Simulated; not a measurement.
AlGaAs₂: work and stress of cleavage

The calculation used DFT PBEsol, scalar-relativistic, plane waves, PAW. The runs took a 420 eV cutoff, a Γ-centred 7×4×3 mesh and Gaussian smearing (0.05 eV). No spin polarisation. Energies are free energies at this smearing, counted from the undisturbed cell; pressure is positive in compression.

The undisturbed cell (as given, not relaxed at this level; it stands at -0.1 GPa, and it needn't be the usual structure):

```
Al Ga As
1.0
     2.00566   -3.47391    0.00000
     2.00566   -1.15797   -6.54588
    10.02831    3.47391    0.00000
Al Ga As
3 3 6
Cartesian
  2.9669 -0.3618 -0.0047
  6.9782 -0.3618 -0.0047
  10.9895 -0.3618 -0.0047
  2.9669 -2.6777 -3.2704
  4.9725 0.7962 -3.2704
  8.9839 0.7962 -3.2704
  10.9895 1.9541 -4.0942
  4.9725 -1.5198 -4.0942
  8.9839 -1.5198 -4.0942
  2.9669 -2.6777 -0.8130
  4.9725 0.7962 -0.8130
  8.9839 0.7962 -0.8130
```

The cut lies on the cell's a–b face, a (0 1 -1) plane (indices in the standard cell, whose axes needn't be the Cartesian ones shown) of area 26.67 Å², between layers 1.28 Å apart. Vector c is lengthened by d along the normal with the atoms' Cartesian places fixed: one unrelaxed cut a cell. The traction is positive where the two halves pull on each other.

```
d (Å) energy (J/m²) traction (GPa)
-0.30           0.35           -25.6
-0.15           0.08           -11.0
 0.00           0.00             0.2
 0.25           0.18            12.7
 0.50           0.58            18.9
 0.75           1.09            20.6
 1.00           1.57            18.0
 1.50           2.32            12.1
 2.00           2.77             6.2
 3.00           3.09             1.3
 4.50           3.16             0.1
 6.00           3.16             0.0
```

Q: What are the work of separation and the cleavage stress, and do they fit the universal binding curve?

A: The energy levels off near W ≈ 3.16 J/m² (the traction is down to 0.0 GPa), the energy of the two unrelaxed faces, 1.58 J/m² each on average. The largest sampled traction is 20.6 GPa at d = 0.75 Å, and a parabola through it and its two neighbours peaks at σ_max ≈ 20.6 GPa, d ≈ 0.72 Å. The curve E = W[1 − (1 + d/ℓ)exp(−d/ℓ)] peaks in traction at d = ℓ with σ_max = W/(eℓ); with 1 J/m² per Å = 10 GPa this W and σ_max give ℓ = 0.56 Å. A parabola through that curve at the same three d peaks at 0.53 Å, against 0.72 Å here, so the traction peaks further out than on that curve. The cut parts unlike faces (As and Ga); in an ionic crystal that makes them polar, and the energy then depends on the thickness of the slab. The opened faces are metallic here, and spin polarisation, left out, could lower W. Real crystals break at far lower stress, because cracks concentrate it, and on the plane of lowest W, which needn't be this one.

The cut is rigid; relaxing the faces lowers these energies and usually the stresses.

The gap closes along the scan, which can put kinks into the curve.

Run times: 12 of the runs behind this (PBEsol single point; inputs of 12 atoms) needed 39 s to 2.7 min of wall time each (median 63 s), on 2 threads of Arm Neoverse V1 or Intel Xeon Platinum 8259CL (Skylake/Cascade Lake). Launch command: `dft run input.yaml --threads 2 --pin off --max-ram 5120MiB --backend cpu --events-out ev --progress --plain --runs-dir out`. The hosts were shared, and the program was a development build.
